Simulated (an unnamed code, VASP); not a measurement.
Two plane-wave programs on Al

File INCAR:

```
SYSTEM = Al
PREC = Accurate
ENCUT = 600
EDIFF = 1E-7
ISMEAR = 0
SIGMA = 0.1
LREAL = .FALSE.
LASPH = .TRUE.
NELM = 100
ALGO = Normal
ISIF = 3
LWAVE = .FALSE.
LCHARG = .FALSE.
GGA = PE
IBRION = 2
NSW = 100
EDIFFG = -0.002
```

Contents of KPOINTS:

```
regular mesh
0
G
  18 18 18
  0 0 0
```

The input POSCAR:

```
Al
1.0
    0.0000000000      2.0248050000      2.0248050000
    2.0248050000      0.0000000000      2.0248050000
    2.0248050000      2.0248050000      0.0000000000
Al
1
Direct
    0.0000000000      0.0000000000      0.0000000000
```

Input for the unnamed code:

```yaml
crystal:
  lattice:
    - [0.0, 2.024805, 2.024805]
    - [2.024805, 0.0, 2.024805]
    - [2.024805, 2.024805, 0.0]
  atoms:
    - { symbol: Al, position: [0.0, 0.0, 0.0] }
basis:
  ecutwfc: 420
kpoints:
  mp_grid: { grid: [18, 18, 18] }
hamiltonian:
  xc: pbe
scf:
  occupations: { method: gaussian, width: 0.1 }
output:
  forces: true
  stress: true
  eigenvalues: true
relax:
  adjacent_minimum: "off"
  f_tol: 0.002
  max_steps: 80
  cell: { stress_tol: 0.02 }
```

Alike in both runs: task relaxation of cell and atoms; functional PBE; k mesh 18 × 18 × 18; occupations gaussian, width 0.1 eV; no spin polarisation.

|  | VASP | unnamed code |
| --- | --- | --- |
| version | VASP 6.6.1 | unnamed code |
| potentials or method | VASP PAW PBE potentials, release 64 (Al) | scalar-relativistic, plane waves, PAW |
| plane-wave cutoff (eV) | 600 | 420 |
| valence electrons in the cell | 3 | 3 |

|  | VASP | unnamed code | unnamed code less VASP |
| --- | --- | --- | --- |
| gap on the k mesh at the Fermi level, each at its own relaxed structure (eV) | none | none | - |
| relaxed volume (Å³/atom) | 16.49 | 16.50 | +0.009 |
| relaxed cell length with the largest relative difference (Å) | 2.857 | 2.858 | +0.0006 |

A gap of «none» marks a metal or a gap that the smearing closes.

How long it took:

- unnamed code: 6 s of wall time on 1 thread of an Arm Neoverse V1, started by `dft run input.yaml --threads 1 --pin off --max-ram 3072MiB --backend cpu --events-out ev --progress --plain --runs-dir out`.

Each time is that of a single run on a host shared with other jobs, which can slow it. The unnamed code's time covers its whole relaxation, of 4 steps. The unnamed code was a development build. These times show the scale of the cost.
